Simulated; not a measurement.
Independent-particle absorption of LiCl (Fm-3m, a = 5.112 Å, b = 5.112 Å, c = 5.112 Å, α = 90.00°, β = 90.00°, γ = 90.00°), no local fields or excitons, 0.1 eV broadening. Method: DFT r2SCAN, scalar-relativistic, plane waves, PAW.

Cutoff 500 eV; k points 8×8×8 on the computed 2-atom cell (Γ-centred); Gaussian smearing, width 0.02 eV; no spin polarisation. The spectrum is summed on a 12×12×12 mesh.

```
Li Cl
1.0
     0.00000    2.55620    2.55620
     2.55620    0.00000    2.55620
     2.55620    2.55620    0.00000
Li Cl
1 1
Direct
  0.00000 0.00000 0.00000
  0.50000 0.50000 0.50000
```

```tsv
photon energy (eV)	ε2,xx
0.0	0.00
0.4	0.00
0.8	0.00
1.2	0.00
1.6	0.00
2.0	0.00
2.4	0.00
2.8	0.00
3.2	0.00
3.6	0.00
4.0	0.00
4.4	0.00
4.8	0.00
5.2	0.00
5.6	0.00
6.0	0.00
6.4	0.00
6.8	0.00
7.2	0.01
7.6	0.42
8.0	2.17
8.4	4.11
8.8	3.90
9.2	4.17
9.6	5.65
10.0	6.66
10.4	3.82
10.8	7.73
11.2	6.71
11.6	6.83
12.0	4.28
12.4	4.80
12.8	4.15
13.2	2.91
13.6	2.27
14.0	2.28
```

The strongest peak lies near 10.8 eV. ε∞ (xx, yy, zz) = 3.0, 3.0, 3.0.

Cost: 1 run of about 0.63 core-minutes, on Intel Xeon Processor @ 2.50GHz (Skylake/Cascade Lake) (shared hosts).